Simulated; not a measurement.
Runs of the program on BaTiO3 (Barioperovskite). The structure is orthorhombic, space group Amm2 (No. 38). The conventional cell has a = 3.986 Å, b = 5.674 Å, c = 5.690 Å, α = 90.00°, β = 90.00°, γ = 90.00°. Ba (site symmetry mm2) has 12 O at 2.77 to 2.92 Å as nearest neighbours. Around Ti (site symmetry mm2) lie 6 O at 1.93 to 2.09 Å. Around O (site symmetry m) lie 2 Ti at 1.93 to 2.09 Å. O (site symmetry mm2) has 2 Ti at 2.00 Å as nearest neighbours.

```csv
task,level,cutoff (eV),gap on the mesh (eV),pressure (GPa),V0 of scaled cells (Å³/atom),B0 (GPa),largest force (eV/Å)
band structure,LDA,386,(a),(b),-,-,0.32
band structure,r2SCAN,386,2.33,-0.9,-,-,0.32
band structure,PBEsol,386,1.94,-3.9,-,-,0.29
equation of state,PBEsol,-,-,-,12.57,178,-
equation of state,LDA,-,-,-,(c),194,-
```

Alike in all rows: potentials or basis all-electron LAPW, scalar-relativistic; no spin polarisation; cell as given; k mesh 7 × 7 × 7; smearing fermi-dirac 0.05 eV; basis error allowed 0.002 eV/atom.

Q: Estimate the missing entries.

A: (a) 1.90; (b) -8.6; (c) 12.24.

Caveats: spin-orbit coupling is left out, which moves the levels of the heavy elements (some runs); the cell was scaled at fixed shape and fractional positions, which overstates the stiffness of a crystal with free parameters, most of all of layers and chains (some runs).

A k mesh can miss the band edges, and the runs leave out spin-orbit coupling on Ba.

Wall time of the runs with 5 atoms in the input: r2SCAN band structure, 40 s; PBEsol band structure, 41 s; LDA band structure, 41 s; LDA equation of state, 5.9 min; PBEsol equation of state, 6.1 min. They ran on 4 threads of AMD EPYC 7R43 (Zen 3) or Intel Xeon Platinum 8375C (Ice Lake). Each time covers all that its run computed. The hosts were shared, and the program was a development build.
